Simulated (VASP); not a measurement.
# HgS (F-43m) in VASP: notebook, part 2 of 2

VASP 6.6.1. The steps go on from the part before.

### 5 Relaxation of cell and atoms, PBE+D3

The input, INCAR:

```
SYSTEM = HgS
PREC = Accurate ; ENCUT = 600
EDIFF = 1E-6 ; ISMEAR = -1
SIGMA = 0.05 ; LREAL = .FALSE.
LASPH = .TRUE. ; NELM = 60
ALGO = Normal ; ISIF = 3
LWAVE = .FALSE. ; LCHARG = .FALSE.
GGA = PE ; IVDW = 11
IBRION = 2 ; NSW = 40
EDIFFG = -0.01
```

The input, KPOINTS:

```
regular mesh
0
G
  8 8 8
  0 0 0
```

The input, POSCAR:

```
HgS
1.0
    0.0000000000      2.9258500000      2.9258500000
    2.9258500000      0.0000000000      2.9258500000
    2.9258500000      2.9258500000      0.0000000000
Hg S
1 1
Direct
    0.0000000000      0.0000000000      0.0000000000
    0.7500000000      0.7500000000      0.7500000000
```

Potentials or basis: VASP PAW PBE potentials, release 64 (Hg, S).

Launch:

```bash
> cat potpaw_PBE.64/Hg/POTCAR potpaw_PBE.64/S/POTCAR > POTCAR
> mpirun -np 1 vasp_std > vasp.out
```

OUTCAR:

```text
SYSTEM = HgS
   PREC = Accurate
   ENCUT = 600
   EDIFF = 1E-6
   ISMEAR = -1
   LREAL = .FALSE.
   LASPH = .TRUE.
   NELM = 60
   ISIF = 3
   GGA = PE
   IVDW = 11
   IBRION = 2
   NSW = 40
   EDIFFG = -0.01
 IVDW          = 11

 ion  position               nearest neighbor table
   1  0.000  0.000  0.000-   2 2.53   2 2.53   2 2.53   2 2.53
   2  0.750  0.750  0.750-   1 2.53   1 2.53   1 2.53   1 2.53

  LATTYP: Found a face centered cubic cell.
 ALAT       =     5.8517000000

  Lattice vectors:

 A1 = (   0.0000000000,   2.9258500000,   2.9258500000)
 A2 = (   2.9258500000,   0.0000000000,   2.9258500000)
 A3 = (   2.9258500000,   2.9258500000,   0.0000000000)

Analysis of symmetry for initial positions (statically):
=====================================================================
 Subroutine PRICEL returns:
 Original cell was already a primitive cell.

[... 298 lines left out ...]
  free energy    TOTEN  =        -4.53705419 eV

  energy without entropy =       -4.53641229  energy(sigma->0) =       -4.53673324

 E-fermi :   1.8810     XC(G=0):  -9.1469

 val. band max:        1.8202653086   @ k =   0.0000   0.0000   0.0000
 cond. band min:       2.5967505824   @ k =   0.1250   0.0000   0.0000
 fundamental gap:      0.7764852738
 Fermi energy:         1.8809515715

 k-point     1 :       0.0000    0.0000    0.0000
  band No.  band energies     occupation
      1     -11.2308      2.00000
      2      -5.0898      2.00000
      3      -5.0898      2.00000
      4      -5.0898      2.00000
      5      -4.2401      2.00000
      6      -4.2401      2.00000
      7       1.3355      1.99996
      8       1.8203      1.54192
      9       1.8203      1.54192
     10       1.8203      1.54191
     11       7.8926      0.00000
     12       7.8926      0.00000
     13       7.8926      0.00000
[... 354 lines left out ...]
  band No.  band energies     occupation
      1     -10.6416      2.00000
      2      -4.8419      2.00000
      3      -4.7711      2.00000
      4      -4.3041      2.00000
      5      -4.2111      2.00000
      6      -3.7995      2.00000
      7      -3.1619      2.00000
      8      -0.3609      2.00000
      9       0.4166      2.00000
     10       4.7404      0.00000
     11       7.5011      0.00000
     12       8.4396      0.00000
     13       9.8428      0.00000

 [... further k-points ...]

------------------------ aborting loop because EDIFF is reached ----------------------------------------

 Edisp (eV)   -0.58117

 E8    (eV) :    -0.3424
[... 25 lines left out ...]
  FREE ENERGIE OF THE ION-ELECTRON SYSTEM (eV)
  ---------------------------------------------------
  free  energy   TOTEN  =        -5.1182225008 eV

  energy  without entropy=       -5.1175806056  energy(sigma->0) =       -5.11790155

 reached required accuracy - stopping structural energy minimisation
```

CONTCAR:

```text
HgS
   1.00000000000000
    -0.0000000000000000    2.9564068064369931    2.9564068064369931
     2.9564068064369931    0.0000000000000000    2.9564068064369931
     2.9564068064369931    2.9564068064369931    0.0000000000000000
  Hg              S
     1     1
Direct
     0.0000000000000000    1.0000000000000000    0.0000000000000000
     0.7500000000000000    0.7500000000000000    0.7500000000000000

  0.00000000E+00  0.00000000E+00  0.00000000E+00
  0.00000000E+00  0.00000000E+00  0.00000000E+00
```

Run time: 44 s. Hardware: 1 thread of Intel Xeon Platinum 8488C (Sapphire Rapids), shared host; peak memory 0.23 GiB.

What came out:

```
Free energy                            : -5.1182 eV
Relaxed volume                         : 25.84 Å³/atom
Relaxed cell                           : a = 4.181 Å, b = 4.181 Å, c = 4.181 Å, α = 60.00°, β = 60.00°, γ = 60.00°
Space group after relaxing (to 0.05 Å) : F-43m (No. 216)
Energy gained by relaxing              : 4.5 meV/atom
Ionic steps                            : 4
Pressure after relaxing                : -0.1 GPa
Band gap on the k mesh                 : none (metal or under the smearing width)
Dispersion energy per atom             : -0.291 eV
```

Step by step:
```
step  energy change (eV)  largest force (eV/Å)  pressure (GPa)  volume (Å³)
   1              0.0000                0.0000            2.02        50.09
   2             -0.0069                0.0000           -0.82        52.42
   3             -0.0089                0.0000            0.08        51.61
   4             -0.0089                0.0000           -0.05        51.68
```

Final structure:
```
CELL_PARAMETERS angstrom
0.00000 2.95641 2.95641
2.95641 0.00000 2.95641
2.95641 2.95641 0.00000
ATOMIC_POSITIONS crystal
Hg 0.00000 0.00000 0.00000
S 0.75000 0.75000 0.75000
```

Levels at points of the mesh, in eV from the Fermi level:
```csv
k point,band 7,band 8,band 9,band 10,band 11,band 12
"(0.00, 0.00, 0.00)",-0.55,-0.06,-0.06,-0.06,6.01,6.01
"(0.50, 0.00, 0.00)",-5.36,-0.98,-0.98,1.53,6.73,6.73
"(0.50, 0.50, 0.00)",-4.79,-2.27,-2.27,3.12,3.43,8.45
```

Caveat: pairwise dispersion overbinds metals, which lowers pressure and volume. The run has no spin-orbit coupling, so splittings on Hg are missing.

### 6 Relaxation of cell and atoms, PBE+D3(BJ)

The input, INCAR:

```
SYSTEM = HgS
ALGO = Normal
EDIFF = 1E-6
EDIFFG = -0.005
ENCUT = 600
GGA = PE
IBRION = 2
ISIF = 3
ISMEAR = -1
IVDW = 12
LASPH = .TRUE.
LCHARG = .FALSE.
LREAL = .FALSE.
LWAVE = .FALSE.
NELM = 80
NSW = 40
PREC = Accurate
SIGMA = 0.05
```

The input, KPOINTS:

```
k-points
0
G
  8 8 8
  0 0 0
```

POSCAR is that of step 5.

Potentials or basis: VASP PAW PBE potentials, release 64 (Hg, S).

Launch:

```bash
> cat potpaw_PBE.64/Hg/POTCAR potpaw_PBE.64/S/POTCAR > POTCAR
> mpirun -np 1 vasp_std > vasp.out
```

OUTCAR:

```text
SYSTEM = HgS
   EDIFF = 1E-6
   EDIFFG = -0.005
   ENCUT = 600
   GGA = PE
   IBRION = 2
   ISIF = 3
   ISMEAR = -1
   IVDW = 12
   LASPH = .TRUE.
   LREAL = .FALSE.
   NELM = 80
   NSW = 40
   PREC = Accurate
 IVDW          = 12

 ion  position               nearest neighbor table
   1  0.000  0.000  0.000-   2 2.53   2 2.53   2 2.53   2 2.53
   2  0.750  0.750  0.750-   1 2.53   1 2.53   1 2.53   1 2.53

  LATTYP: Found a face centered cubic cell.
 ALAT       =     5.8517000000

  Lattice vectors:

 A1 = (   0.0000000000,   2.9258500000,   2.9258500000)
 A2 = (   2.9258500000,   0.0000000000,   2.9258500000)
 A3 = (   2.9258500000,   2.9258500000,   0.0000000000)

Analysis of symmetry for initial positions (statically):
=====================================================================
 Subroutine PRICEL returns:
 Original cell was already a primitive cell.

 Routine SETGRP: Setting up the symmetry group for a
 face centered cubic supercell.

 Subroutine GETGRP returns: Found 24 space group operations
 (whereof 24 operations were pure point group operations)
 out of a pool of 48 trial point group operations.

The static configuration has the point symmetry T_d .

Analysis of symmetry for dynamics (positions and initial velocities):
=====================================================================
 Subroutine PRICEL returns:
 Original cell was already a primitive cell.

 Routine SETGRP: Setting up the symmetry group for a
 face centered cubic supercell.

 Subroutine GETGRP returns: Found 24 space group operations
 (whereof 24 operations were pure point group operations)
 out of a pool of 48 trial point group operations.

The dynamic configuration has the point symmetry T_d .

 Subroutine INISYM returns: Found 24 space group operations
 (whereof 24 operations are pure point group operations),
 and found     1 'primitive' translations

----------------------------------------------------------------------------------------

                                     Primitive cell

  volume of cell :      50.0941

  direct lattice vectors                    reciprocal lattice vectors
     0.000000000  2.925850000  2.925850000    -0.170890510  0.170890510  0.170890510
     2.925850000  0.000000000  2.925850000     0.170890510 -0.170890510  0.170890510
     2.925850000  2.925850000  0.000000000     0.170890510  0.170890510 -0.170890510

  length of vectors
     4.137776751  4.137776751  4.137776751     0.295991047  0.295991047  0.295991047

  position of ions in fractional coordinates (direct lattice)
     0.000000000  0.000000000  0.000000000
     0.750000000  0.750000000  0.750000000

  ion indices of the primitive-cell ions
   primitive index   ion index
                 1           1
                 2           2

----------------------------------------------------------------------------------------

 KPOINTS: k-points

Automatic generation of k-mesh.
 Grid dimensions read from file:
 generate k-points for:    8    8    8

 Generating k-lattice:

  Cartesian coordinates                     Fractional coordinates (reciprocal lattice)
    -0.021361314  0.021361314  0.021361314     0.125000000  0.000000000  0.000000000
     0.021361314 -0.021361314  0.021361314     0.000000000  0.125000000  0.000000000
     0.021361314  0.021361314 -0.021361314     0.000000000  0.000000000  0.125000000

  Length of vectors
     0.036998881  0.036998881  0.036998881

  Shift w.r.t. Gamma in fractional coordinates (k-lattice)
     0.000000000  0.000000000  0.000000000

 Subroutine IBZKPT returns following result:
 ===========================================

 Found     29 irreducible k-points:

 Following reciprocal coordinates:
            Coordinates               Weight
  0.000000  0.000000  0.000000      1.000000
  0.125000  0.000000  0.000000      8.000000
  0.250000  0.000000  0.000000      8.000000
  0.375000  0.000000  0.000000      8.000000
  0.500000  0.000000  0.000000      4.000000
  0.125000  0.125000  0.000000      6.000000
[... 16 lines left out ...]
  0.500000  0.250000  0.125000     48.000000
 -0.375000  0.250000  0.125000     24.000000
 [... further k-points ...]
   k-points           NKPTS =     29   k-points in BZ     NKDIM =     29   number of bands    NBANDS=     13
   number of dos      NEDOS =    301   number of ions     NIONS =      2
   total plane-waves  NPLWV =  46656
   dimension x,y,z NGX =    36 NGY =   36 NGZ =   36
   dimension x,y,z NGXF=    72 NGYF=   72 NGZF=   72
   ions per type =               1   1
   NGX,Y,Z   is equivalent  to a cutoff of  14.46, 14.46, 14.46 a.u.
   NGXF,Y,Z  is equivalent  to a cutoff of  28.93, 28.93, 28.93 a.u.
 SYSTEM =  HgS
   PREC   = accura    normal or accurate (medium, high low for compatibility)
   ISTART =      0    job   : 0-new  1-cont  2-samecut
   ICHARG =      2    charge: 1-file 2-atom 10-const
   ISPIN  =      1    spin polarized calculation?
   LNONCOLLINEAR =      F non collinear calculations
   LSORBIT =      F    spin-orbit coupling
   LASPH  =      T    aspherical Exc in radial PAW
   ENCUT  =  600.0 eV  44.10 Ry    6.64 a.u.   8.26  8.26  8.26*2*pi/ulx,y,z
   NELM   =     80;   NELMIN=  2; NELMDL= -5     # of ELM steps
   EDIFF  = 0.1E-05   stopping-criterion for ELM
   LREAL  =      F    real-space projection
   EDIFFG = -.5E-02   stopping-criterion for IOM
   NSW    =     40    number of steps for IOM
   IBRION =      2    ionic relax: 0-MD 1-quasi-New 2-CG
   NFREE  =      1    steps in history (QN), initial steepest desc. (CG)
   ISIF   =      3    stress and relaxation
   ISYM   =      2    0-nonsym 1-usesym 2-fastsym
   POTIM  = 0.5000    time-step for ionic-motion
   TEBEG  =    0.0;   TEEND  =   0.0 temperature during run
   PSTRESS=    0.0 pullay stress
   NELECT =      18.0000    total number of electrons
   NUPDOWN=      -1.0000    fix difference up-down
   EMIN   =  10.00;   EMAX   =-10.00  energy-range for DOS
   EFERMI =   0.00;   METHOD = LEGACY
   ISMEAR =    -1;   SIGMA  =   0.05  broadening in eV -4-tet -1-fermi 0-gaus
   EFERMI_NEDOS =   21; number of points for ismear=-14 and -15
   IALGO  =     38    algorithm
   IMIX   =      4    mixing-type and parameters
     AMIX     =   0.40;   BMIX     =  1.00
     AMIX_MAG =   1.60;   BMIX_MAG =  1.00
  volume/ion in A,a.u.               =      25.05       169.03
  Fermi-wavevector in a.u.,A,eV,Ry     =   1.163868  2.199391 18.430288  1.354588
  Thomas-Fermi vector in A             =   2.300412
   LORBIT       =      0    0 simple, 1 ext, 2 COOP (PROOUT), +10 PAW based schemes
   GGA     = PE    functional components
   LHFCALC =     F    Hartree Fock is set to
   AEXX    =    0.0000 exact exchange contribution
   IVDW    =    12    specifies the selected vdW correction
   LEPSILON=     F    determine dielectric tensor
   LRPA    =     F    only Hartree local field effects (RPA)
 conjugate gradient relaxation of ions
 non-spin polarized calculation
  energy-cutoff  :      600.00
  volume of cell :       50.09
 maximum number of plane-waves:      1700
 NGX is ok and might be reduce to    36
   NGX = 17   NGY = 17   NGZ = 17

--------------------------------------- Ionic step        1  -------------------------------------------

 number of electron      18.0000000 magnetization

 Free energy of the ion-electron system (eV)
  ---------------------------------------------------
  ext. energy  EPLUGINS =         0.00000000
  ---------------------------------------------------
  free energy    TOTEN  =        -4.50194822 eV

  energy without entropy =       -4.50133106  energy(sigma->0) =       -4.50163964

------------------------ aborting loop because EDIFF is reached ----------------------------------------

 Edisp (eV)   -0.64153

 E8    (eV) :    -0.2656
[... 151 lines left out ...]
--------------------------------------- Ionic step        5  -------------------------------------------

 number of electron      17.9999999 magnetization

 Free energy of the ion-electron system (eV)
  ---------------------------------------------------
  ext. energy  EPLUGINS =         0.00000000
  ---------------------------------------------------
  free energy    TOTEN  =        -4.54169051 eV

  energy without entropy =       -4.54104377  energy(sigma->0) =       -4.54136714

 E-fermi :   1.8203     XC(G=0):  -9.1173

 val. band max:        1.7589297217   @ k =   0.0000   0.0000   0.0000
 cond. band min:       2.5299783339   @ k =   0.1250   0.0000   0.0000
 fundamental gap:      0.7710486122
 Fermi energy:         1.8203202087

 k-point     1 :       0.0000    0.0000    0.0000
  band No.  band energies     occupation
      1     -11.2470      2.00000
      2      -5.1132      2.00000
      3      -5.1132      2.00000
      4      -5.1132      2.00000
      5      -4.2756      2.00000
      6      -4.2756      2.00000
      7       1.2660      1.99997
      8       1.7589      1.54687
      9       1.7589      1.54687
     10       1.7589      1.54687
     11       7.8399      0.00000
     12       7.8399      0.00000
     13       7.8399      0.00000
[... 354 lines left out ...]
  band No.  band energies     occupation
      1     -10.6658      2.00000
      2      -4.8679      2.00000
      3      -4.7985      2.00000
      4      -4.3375      2.00000
      5      -4.2468      2.00000
      6      -3.8385      2.00000
      7      -3.1895      2.00000
      8      -0.3997      2.00000
      9       0.3715      2.00000
     10       4.6665      0.00000
     11       7.4472      0.00000
     12       8.3734      0.00000
     13       9.7735      0.00000

 [... further k-points ...]

------------------------ aborting loop because EDIFF is reached ----------------------------------------

 Edisp (eV)   -0.61520

 E8    (eV) :    -0.2544
[... 25 lines left out ...]
  FREE ENERGIE OF THE ION-ELECTRON SYSTEM (eV)
  ---------------------------------------------------
  free  energy   TOTEN  =        -5.1568900630 eV

  energy  without entropy=       -5.1562433229  energy(sigma->0) =       -5.15656669

 reached required accuracy - stopping structural energy minimisation
```

CONTCAR:

```text
HgS
   1.00000000000000
    -0.0000000000000000    2.9624670268599753    2.9624670268599753
     2.9624670268599753   -0.0000000000000000    2.9624670268599753
     2.9624670268599753    2.9624670268599753    0.0000000000000000
  Hg              S
     1     1
Direct
     0.0000000000000000    1.0000000000000000    0.0000000000000000
     0.7500000000000000    0.7500000000000000    0.7500000000000000

  0.00000000E+00  0.00000000E+00  0.00000000E+00
  0.00000000E+00  0.00000000E+00  0.00000000E+00
```

Run time: 46 s. Hardware: 1 thread of Intel Xeon Platinum 8488C (Sapphire Rapids), shared host; peak memory 0.23 GiB.

What came out:

| Quantity | Value |
| --- | --- |
| Free energy | -5.1569 eV |
| Relaxed volume | 26.00 Å³/atom |
| Relaxed cell | a = 4.190 Å, b = 4.190 Å, c = 4.190 Å, α = 60.00°, β = 60.00°, γ = 60.00° |
| Space group after relaxing (to 0.05 Å) | F-43m (No. 216) |
| Energy gained by relaxing | 6.7 meV/atom |
| Ionic steps | 5 |
| Pressure after relaxing | 0.0 GPa |
| Band gap on the k mesh | none (metal or under the smearing width) |
| Dispersion energy per atom | -0.308 eV |

Step by step:
| step | energy change (eV) | largest force (eV/Å) | pressure (GPa) | volume (Å³) |
| --- | --- | --- | --- | --- |
| 1 | 0.0000 | 0.0000 | 2.45 | 50.09 |
| 2 | -0.0107 | 0.0000 | -0.94 | 52.92 |
| 3 | -0.0134 | 0.0000 | 0.08 | 51.97 |
| 4 | -0.0134 | 0.0000 | -0.04 | 52.04 |
| 5 | -0.0134 | 0.0000 | -0.02 | 52.00 |

Final structure:
```
Hg S
1.0
     0.00000    2.96247    2.96247
     2.96247    0.00000    2.96247
     2.96247    2.96247    0.00000
Hg S
1 1
Direct
  0.00000 0.00000 0.00000
  0.75000 0.75000 0.75000
```

Caveat: pairwise dispersion overbinds metals, which lowers pressure and volume. Zero-point motion and thermal expansion aren't in these numbers.

### 7 The reference run

An earlier run on the cell as given: functional PBEsol; potentials or basis VASP PAW PBE potentials, release 64 (Hg, S); cutoff 520 eV; k mesh 8 × 8 × 8; occupations fermi-dirac, width 0.05 eV; no spin polarisation.

* Pressure: 1.2 GPa
* Band gap on the k mesh: none (metal or under the smearing width)

### 8 Summary

```csv
task,level,cell,k mesh,cutoff (eV),smearing,grid for exact exchange (PRECFOCK),exchange at q = 0,ladder,mesh quality,gap on the mesh (eV),pressure (GPa),relaxed volume (Å³/atom)
single point,PBE,as given,8 × 8 × 8,520,gaussian 0.027 eV,-,-,-,not flagged,none,4.6,-
relaxation of cell and atoms,HF,relaxed,4 × 4 × 4,600,fermi-dirac 0.05 eV,Normal,truncated,-,coarse,6.35,0.0,27.81
single point,PBE,as given,8 × 8 × 8,520,gaussian 0.028 eV,-,-,-,not flagged,none,4.6,-
relaxation of cell and atoms,PBE+D3,relaxed,8 × 8 × 8,600,fermi-dirac 0.05 eV,-,-,-,not flagged,none,-0.1,25.84
relaxation of cell and atoms,PBE+D3(BJ),relaxed,8 × 8 × 8,600,fermi-dirac 0.05 eV,-,-,-,not flagged,none,0.0,26.00
single point,PBEsol,as given,8 × 8 × 8,520,fermi-dirac 0.05 eV,-,-,free,not flagged,none,1.2,-
```

Alike in all rows: potentials or basis VASP PAW PBE potentials, release 64 (Hg, S); no spin polarisation.

Caveats: some runs use coarse meshes; the PAW data sets were made with another functional, which shifts forces and pressure a little (some runs); pairwise dispersion overbinds metals, which lowers pressure and volume (some runs); spin-orbit coupling is left out, which moves the levels of the heavy elements (some runs); the volume moved by +11 % from the deposited cell, more than functionals usually miss (some runs).

Total energies depend on the potentials used, so only differences within one code and one set of settings carry meaning.
